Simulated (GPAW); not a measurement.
Here is a GPAW 26.7.0 calculation.

run.py

```python
from ase.calculators.mixing import SumCalculator
from ase.filters import FrechetCellFilter
from ase.io import read, write
from ase.optimize import BFGS
from dftd3.ase import DFTD3
from gpaw import GPAW, PW, setup_paths

setup_paths.insert(0, '.')

atoms = read('InAs.cif')

calc = GPAW(mode=PW(600),
            xc='PBEsol',
            kpts={'size': (5, 5, 3), 'gamma': True},
            occupations={'name': 'fermi-dirac', 'width': 0.05},
            nbands=31,
            convergence={'density': 1e-05, 'energy': 1e-05},
            maxiter=150,
            txt='gpaw.txt')
atoms.calc = SumCalculator([calc, DFTD3(method='pbesol', damping='d3zero')])
opt = BFGS(FrechetCellFilter(atoms), trajectory='relax.traj', logfile='-')
done = opt.run(fmax=0.02, steps=60)
calc.write('gs.gpw')
write('result.traj', atoms)
print('Converged:', done)
print('Cell:', atoms.cell.cellpar().round(4))
print('Volume:', round(atoms.get_volume(), 4))
print(atoms.get_scaled_positions().round(5))
```

File InAs.cif:

```cif
data_InAs
_cell_length_a 4.31139970
_cell_length_b 4.31139970
_cell_length_c 7.08878558
_cell_angle_alpha 90.00000000
_cell_angle_beta 90.00000000
_cell_angle_gamma 120.00000000
_space_group_name_H-M_alt 'P1'
_space_group_name_Hall 'P 1'
_space_group_IT_number 1
loop_
_space_group_symop_operation_xyz
'x,y,z'
loop_
_atom_site_label
_atom_site_type_symbol
_atom_site_symmetry_multiplicity
_atom_site_Wyckoff_symbol
_atom_site_fract_x
_atom_site_fract_y
_atom_site_fract_z
_atom_site_occupancy
In1 In 1 a 0.3333333333 0.6666666667 0.0005881400 1
In2 In 1 a 0.6666666667 0.3333333333 0.5005881400 1
As1 As 1 a 0.3333333333 0.6666666667 0.3749118600 1
As2 As 1 a 0.6666666667 0.3333333333 0.8749118600 1
```

Potentials or basis: PAW data sets generated in the run's folder for this functional, pw.

Run with:

```console
$ gpaw-setup -f PBEsol As In
$ OMP_NUM_THREADS=1 python run.py
```

(1) What does it give for the space group after relaxing (to 0.05 Å)?

(2) Estimate the relaxed cell.

(3) Predict the dispersion energy per atom.

## Answers

(1) P6_3mc (No. 186).

(2) a = 4.267 Å, b = 4.267 Å, c = 7.006 Å, α = 90.00°, β = 90.00°, γ = 120.00°.

(3) -0.179 eV.

Caveat: the real-space grid changes only in steps as the cell moves.

Cost: the PBEsol+D3 cell relaxation behind this (4 atoms in its input) took 69 s of wall time on one thread of Arm Neoverse V2. The host was shared with other jobs.
